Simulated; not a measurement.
Runs of the program on HgI2. Symmetry: Cmc2_1, No. 36, orthorhombic system. The conventional cell has a = 4.734 Å, b = 7.408 Å, c = 13.943 Å, α = 90.00°, β = 90.00°, γ = 90.00°. Around Hg (site symmetry m) lie 2 I at 2.63 Å. Around I (site symmetry m) lie 1 Hg at 2.63 Å. Around I (site symmetry m) lie 1 Hg at 2.63 Å.

```tsv
task	level	cutoff (eV)	basis error allowed	gap on the mesh (eV)	pressure (GPa)	largest force (eV/Å)
single point	PBEsol	299	0.001 eV/atom	2.04	-0.2	0.10
band structure	LDA	277	0.002 eV/atom	1.96	(a)	0.13
band structure	PBEsol	277	0.002 eV/atom	2.04	-0.2	0.10
band structure	r2SCAN	277	0.002 eV/atom	(b)	0.9	0.15
```

Alike in all rows: potentials or basis all-electron LAPW, scalar-relativistic; no spin polarisation; cell as given; k mesh 7 × 7 × 2; smearing fermi-dirac 0.05 eV.

**Question.** Estimate the missing entries.

**Answer.** (a) -1.4; (b) 2.39.

Caveats: spin-orbit coupling is left out, which moves the levels of the heavy elements; this functional lacks dispersion, which binds the layers, so the pressure and a relaxed spacing across them are unreliable (some runs); an odd mesh through Γ misses points on the zone boundary, where band edges often lie (some runs).

A k mesh can miss the band edges, and the runs leave out spin-orbit coupling on Hg, I.

Not every run made on this cell is shown here.

Wall time of the runs with 6 atoms in the input: PBEsol single point, 90 s; PBEsol band structure, 2.8 min; LDA band structure, 3 min; r2SCAN band structure, 3.3 min. They ran on 4 threads of AMD EPYC 7R43 (Zen 3) or Intel Xeon Platinum 8375C (Ice Lake). This isn't a like-for-like benchmark. The hosts were shared, so the times are rough. The program was a development build.
